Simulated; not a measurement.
input.yaml

```yaml
crystal:
  lattice:
    - [0.0, 3.4547176023, 3.4547176023]
    - [3.4547176023, 0.0, 3.4547176023]
    - [3.4547176023, 3.4547176023, 0.0]
  atoms:
    - { symbol: Na, position: [0.25, 0.25, 0.25] }
    - { symbol: Na, position: [0.75, 0.75, 0.75] }
    - { symbol: Se, position: [0.0, 0.0, 0.0] }
basis:
  ecutwfc: 420
kpoints:
  mp_grid: { grid: [8, 8, 8] }
hamiltonian:
  xc: pbesol
scf:
  occupations: { method: gaussian, width: 0.02 }
output:
  forces: true
  stress: true
  eigenvalues: true
```

It can be run as
```bash
dft run input.yaml --threads 1 --pin off --backend cpu --events-out ev --progress --plain --runs-dir out  # memory cap (--max-ram) not shown
```

The calculation used DFT PBEsol, scalar-relativistic, plane waves, PAW.

Part of what the program printed, abridged:

```
Pseudopotentials: kind: paw
Pseudopotential: Na, paw, valence charge 9, recommended cutoff 420 eV (normal)
Pseudopotential: Se, paw, valence charge 16, recommended cutoff 420 eV (normal)
Functional definition: PBEsol
Crystal: 3 atoms, lattice volume = 82.465 Å³
Basis set: ecut = 420 eV, 1639 PW (Γ), exchange–correlation on 72×72×72 points (8 copies of the dense FFT grid, shifted against one another)
Bands: 21, of which v1, the nominal top of the filled ones, is band 17 counted from 1 (16 counted from 0)
Symmetry: 48 space group operations
Space group: Fm-3m (ITA 225), of the structure as read, at distance tolerance 4.4e-5 Å
k-points: 29 of 512
Initial density: superposition of atomic densities (neutral atoms: chi_scale 0, normalization atom), corrected by the library's trained network
Initial wavefunctions: pseudopotential atomic-orbital guess
Functional: x = pbesol(κ = 0.804, μ = 0.12345679), c = pbesol(β = 0.046)
SCF iter   1: F=—  HF=-8379.059129 eV  |F-HF|=—  |Δ(HF+E_count)|=         —  Δρ=2.28e-3  dr2=4.03e-3  ethr=1.77e-3  ⟨swp⟩=6.0  Hψ=2553  notcnv=0
SCF iter   2: F=—  HF=-8379.055718 eV  |F-HF|=—  |Δ(HF+E_count)|=   3.41e-3  Δρ=7.13e-4  dr2=5.05e-4  ethr=1.18e-5  ⟨swp⟩=2.0  Hψ=1450  notcnv=0
SCF iter   3: F=—  HF=-8379.055708 eV  |F-HF|=—  |Δ(HF+E_count)|=   1.05e-5  Δρ=2.75e-4  dr2=4.53e-5  ethr=1.48e-6  ⟨swp⟩=3.0  Hψ=1102  notcnv=0
SCF iter   4: F=—  HF=-8379.055692 eV  |F-HF|=—  |Δ(HF+E_count)|=   1.61e-5  Δρ=8.72e-5  dr2=1.74e-5  ethr=1.33e-7  ⟨swp⟩=2.0  Hψ=725  notcnv=0
SCF iter   5: F=—  HF=-8379.055689 eV  |F-HF|=—  |Δ(HF+E_count)|=   2.72e-6  Δρ=3.03e-5  dr2=1.65e-6  ethr=5.11e-8  ⟨swp⟩=2.0  Hψ=719  notcnv=0
SCF iter   6: F=—  HF=-8379.055689 eV  |F-HF|=—  |Δ(HF+E_count)|=   8.15e-8  Δρ=6.98e-6  dr2=1.11e-7  ethr=4.85e-9  ⟨swp⟩=2.0  Hψ=695  notcnv=0
SCF iter   7: F=-8379.055689 eV  HF=-8379.055689 eV  |F-HF|=5.60e-10  |Δ(HF+E_count)|=  2.31e-10  Δρ=8.87e-7  dr2=8.92e-10  ethr=2.94e-10  ⟨swp⟩=4.0  Hψ=1801  notcnv=0
SCF 1 converged in 7 iterations: F = -8379.055689 eV  dr2 = 8.92e-10
SCF converged after 7 iterations
Free energy (F): -8379.055689 eV
Harris-Foulkes:  -8379.055689 eV  (|F-HF|=5.60e-10)
Internal energy: -8379.055689 eV  (E = F + TS)
E sigma→0 (E₀):  -8379.055689 eV
Fermi energy:    3.231433 eV
--- Per-component energies (eV) ---
  E_band       = -869.436763
  E_kinetic    = 360.782908
  E_local      = -5513.298626  (includes V_loc(G=0)·N_el)
  E_nonlocal   = -361.341124
  E_hartree    = 2351.111382
  E_xc         = -180.607431
  E_vxc        = -198.062038  (∫ρ·V_xc dr)
  E_paw        = -2374.518271  (= ΣΔE_a)
  E_vpaw       = 140.261327  (= ΣTr[D̂ρ^β])
  E_aug_tail   = -0.000633  (compensation charges beyond the density's cutoff)
  E_ewald      = -2662.301731
  E_core_change = 1.117838  (= ΣΔE_core)
  E_smearing   =  0.000000  (= −TS)
--- Forces (eV/Å), atoms counted from 1 ---
  atom   1  Na     0.00000000     0.00000000     0.00000000
  atom   2  Na     0.00000000     0.00000000     0.00000000
  atom   3  Se     0.00000000     0.00000000     0.00000000
--- Stress (GPa, compression-positive) ---
       -1.335090       0.000000       0.000000
        0.000000      -1.335090       0.000000
        0.000000       0.000000      -1.335090
  P = ⅓ Tr σ = -1.3351 GPa (-13.351 kbar)
--- Band table (eV; the first three rows and the last of 29) ---
  k-point 0: bands = ["-48.0518", "-48.0460", "-42.9125", "-42.9125", "-42.9125", "-42.9103", "-42.9103", "-20.1519", "-20.1519", "-20.1519", "-20.1192", "-20.1192", "-20.1192", "-8.2271", "2.3095", "2.3095", "2.3095", "4.1531", "9.1525", "9.1525", "9.1525"]
  k-point 1: bands = ["-48.0516", "-48.0462", "-42.9125", "-42.9125", "-42.9125", "-42.9103", "-42.9103", "-20.1511", "-20.1507", "-20.1507", "-20.1210", "-20.1205", "-20.1205", "-8.2026", "1.8938", "2.2854", "2.2854", "4.6653", "8.9410", "9.2542", "9.2542"]
  k-point 2: bands = ["-48.0509", "-48.0468", "-42.9125", "-42.9125", "-42.9125", "-42.9103", "-42.9103", "-20.1486", "-20.1474", "-20.1474", "-20.1258", "-20.1242", "-20.1242", "-8.1422", "1.2550", "2.2294", "2.2294", "5.5071", "8.5855", "9.1568", "9.1568"]
  k-point 28: bands = ["-48.0489", "-48.0489", "-42.9125", "-42.9125", "-42.9125", "-42.9103", "-42.9103", "-20.1641", "-20.1610", "-20.1366", "-20.1366", "-20.1131", "-20.1128", "-7.9985", "1.2424", "1.2424", "1.6811", "6.7025", "8.6187", "8.7926", "8.7926"]
```

Self-consistency was reached.

Run time: the PBEsol single point behind this (3 atoms in its input) needed 2.2 s (wall time) on one thread (processor not recorded). The program was a development build.
